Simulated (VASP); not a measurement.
ErS: equation of state with PBE

The system is ErS.

```
Er S
1.0
     0.00000    2.72100    2.72100
     2.72100    0.00000    2.72100
     2.72100    2.72100    0.00000
Er S
1 1
Direct
  0.00000 0.00000 0.00000
  0.50000 0.50000 0.50000
```

```yaml
Program: VASP 6.6.1
Task: equation of state
Functional: PBE
Potentials_or_basis: VASP PAW PBE potentials, release 64 (Er, S)
Cutoff: 520 eV
k_mesh: 8 × 8 × 8
Occupations: fermi-dirac, width 0.05 eV
Spin: collinear spin, ferromagnetic start
Starting_moments: "[3.0, 0.0] μB"
Further_INCAR_settings: ALGO = Normal; EDIFF = 1e-07; NBANDS = 25
```

The equilibrium volume is 21.65 Å³/atom (rough: see the caveat) and the bulk modulus is 68 GPa (rough).

Energy against volume, from the lowest point:
```tsv
volume (Å³/atom)	energy (meV/atom)
18.937	90.42
19.340	62.80
19.743	40.92
20.146	24.17
20.549	12.06
20.952	4.15
21.355	0.00
```

All runs of the series together: 8.1 min on 1 thread of AMD EPYC 9R45 (Zen 5), on a shared host.

Caveat: the magnetic or orbital state may not be the lowest; the minimum lies near or beyond the end of the volumes run; without U or exact exchange the f levels are misplaced, which can shift volumes. The state reached can hang on the start; a lower one may exist.
